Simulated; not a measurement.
Structure: InCl (Cmcm) from a database structure, at its r2SCAN+rVV10 minimum. Space group Cmcm (No. 63), orthorhombic; conventional cell a = 4.190 Å, b = 12.117 Å, c = 4.432 Å, 28.13 Å³ an atom. In has 5 Cl at 2.81–3.12 Å; Cl has 5 In at 2.81–3.12 Å.

```
CELL_PARAMETERS angstrom
2.09480 -6.05859 0.00000
2.09480 6.05859 0.00000
0.00000 0.00000 4.43211
ATOMIC_POSITIONS crystal
In 0.39257 0.60743 0.75000
In 0.60743 0.39257 0.25000
Cl 0.83961 0.16039 0.25000
Cl 0.16039 0.83961 0.75000
```

4 runs of a plane-wave code on this cell differ in the functional (and in the settings that go with it). Levels are in eV from each run's valence top; v1 is the last filled band, c1 the first empty one.

Run A, mean stress +1.7 GPa (compression positive):
```
point     v5     v3     v1    c1    c2    c3
    Γ  -4.85  -3.89  -1.33  3.96  4.63  4.92
    Y  -4.61  -3.73  -2.10  2.39  4.03  5.26
   C₀  -4.12  -3.88  -0.05  1.90  2.68  3.12
    Z  -4.63  -3.91  -1.59  2.76  2.76  4.53
   A₀  -5.48  -4.31  -2.37  2.77  2.77  4.33
    T  -3.93  -3.86  -1.46  2.26  2.26  4.91
```

Run B, mean stress +0.9 GPa (compression positive):
```
point     v5     v3     v1    c1    c2    c3
    Γ  -4.47  -3.52  -1.21  3.58  4.21  4.46
    Y  -4.19  -3.36  -1.93  2.07  3.62  4.91
   C₀  -3.73  -3.51  -0.04  1.61  2.33  2.76
    Z  -4.23  -3.52  -1.45  2.46  2.46  4.10
   A₀  -5.03  -3.92  -2.19  2.45  2.45  3.93
    T  -3.55  -3.49  -1.38  2.01  2.01  4.46
```

Run C, mean stress -2.0 GPa (compression positive):
```
point     v5     v3     v1    c1    c2    c3
    Γ  -3.99  -3.00  -1.09  3.39  4.04  4.23
    Y  -3.69  -2.83  -1.58  1.85  3.45  4.63
   C₀  -3.20  -2.98  -0.04  1.43  2.11  2.56
    Z  -3.78  -2.99  -1.20  2.21  2.21  3.85
   A₀  -4.67  -3.44  -1.99  2.28  2.28  3.74
    T  -3.02  -2.97  -1.19  1.76  1.76  4.19
```

Run D, mean stress +1.6 GPa (compression positive):
```
point     v5     v3     v1    c1    c2    c3
    Γ  -4.96  -3.97  -1.39  4.63  5.30  5.61
    Y  -4.69  -3.80  -2.16  3.03  4.70  5.92
   C₀  -4.19  -3.95  -0.04  2.54  3.31  3.77
    Z  -4.72  -3.98  -1.64  3.41  3.41  5.20
   A₀  -5.59  -4.39  -2.43  3.42  3.42  5.00
    T  -4.00  -3.93  -1.50  2.89  2.89  5.59
```

**Question.** Match the runs to LDA, r2SCAN, HSE06, PBE0.

**Answer.** A is HSE06, B is r2SCAN, C is LDA, D is PBE0. In order of the gap: LDA 0.97, r2SCAN 1.19, HSE06 1.43, PBE0 2.02 eV.

The values are computed, spin-unpolarised, and not measurements.

No spin-orbit coupling is included; it can move band edges with weight on the heavy atoms by tenths of an eV.

The program warns that its thresholds are loose for a hybrid's stress.

The meshes of the hybrids are coarse, so their gaps aren't converged to the digits shown.

Cost: 7 timed runs behind this (inputs of 4 atoms) took 3.8 s to 2.7 min of wall time each (median 36 s), on 2 threads of Intel Xeon 6975P-C (Granite Rapids) or Intel Xeon Platinum 8259CL (Skylake/Cascade Lake). Of these: LDA single point, 3.8 s; PBE band structure, 5.3 s; r2SCAN single point, 7.5 s; r2SCAN+rVV10 relaxation, 76 s; PBE0 single point, 2 min; HSE06 single point, 2.7 min. Launch command: `dft run input.yaml --threads 2 --pin off --max-ram 2211MiB --backend cpu --events-out ev --progress --plain --runs-dir out`. Each time covers all that its run computed. The hosts were shared, and the program was a development build.
